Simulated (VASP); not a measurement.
## WO3: electric field gradients with PBEsol

Crystal: WO3.

```
W O
1.0
     5.30310    0.00000    0.00000
     0.00000    5.30310    0.00000
     0.00000    0.00000    3.93480
W O
2 6
Direct
  0.00000 0.50000 0.06640
  0.50000 0.00000 0.93360
  0.00000 0.50000 0.50600
  0.50000 0.00000 0.49400
  0.25000 0.25000 0.00000
  0.75000 0.25000 0.00000
  0.75000 0.75000 0.00000
  0.25000 0.75000 0.00000
```

| Quantity | Value |
| --- | --- |
| Program | VASP 6.6.1 |
| Task | electric field gradients |
| Functional | PBEsol |
| Potentials or basis | VASP PAW PBE potentials, release 64 (W_sv, O) |
| Cutoff | 520 eV |
| k mesh | 4 × 4 × 5 |
| Occupations | gaussian, width 0.02 eV |
| Spin | no spin polarisation |
| Further INCAR settings | ALGO = Normal; EDIFF = 1e-08 |

```yaml
Pressure: 4.6 GPa
Largest_force: 1.402 eV/Å
Band_gap_on_the_k_mesh: 0.54 eV, indirect (least direct gap 0.54 eV)
```

Forces in eV/Å, atoms in the order of the input:
```
W    0.000  0.000 -1.166
W    0.000  0.000  1.166
O    0.000  0.000  1.402
O    0.000  0.000 -1.402
O    0.000  0.000  0.000
O    0.000  0.000  0.000
O    0.000  0.000  0.000
O    0.000  0.000  0.000
```

Stress tensor (GPa, compression positive):
```
3.15 0.00 0.00
0.00 3.15 0.00
0.00 0.00 7.49
```

Levels at points of the mesh, in eV from the valence-band top:
| k point | band 30 | band 31 | band 32 | band 33 | band 34 | band 35 |
| --- | --- | --- | --- | --- | --- | --- |
| (0.00, 0.00, 0.00) | -1.18 | -1.18 | -0.01 | 0.54 | 1.56 | 1.56 |
| (0.50, 0.00, 0.00) | -2.03 | -0.83 | -0.83 | 3.14 | 3.14 | 3.48 |
| (0.50, 0.50, 0.00) | -1.68 | -1.50 | -1.50 | 1.71 | 1.71 | 4.09 |

Electric field gradients, principal values (V/Å²):
```tsv
atom	Vxx	Vyy	Vzz
1 W	-97.422	-97.422	194.844
2 W	-97.422	-97.422	194.844
3 O	-4.526	-4.526	9.053
4 O	-4.526	-4.526	9.053
5 O	-12.927	-29.728	42.655
6 O	-12.927	-29.728	42.655
7 O	-12.927	-29.728	42.655
8 O	-12.927	-29.728	42.655
```

Wall time 57 s on 1 thread of Intel(R) Xeon(R) 6975P-C (Granite Rapids), on a shared host, peak memory 0.24 GiB.

Caveat: the PAW data sets were made with another functional, which shifts forces and pressure a little; spin-orbit coupling is left out, which moves the levels of the heavy elements; an odd mesh through Γ misses points on the zone boundary, where band edges often lie; the cell was measured hot, at 1200 K. Expect the measured gap to be larger: semilocal functionals such as PBEsol lack the derivative discontinuity.
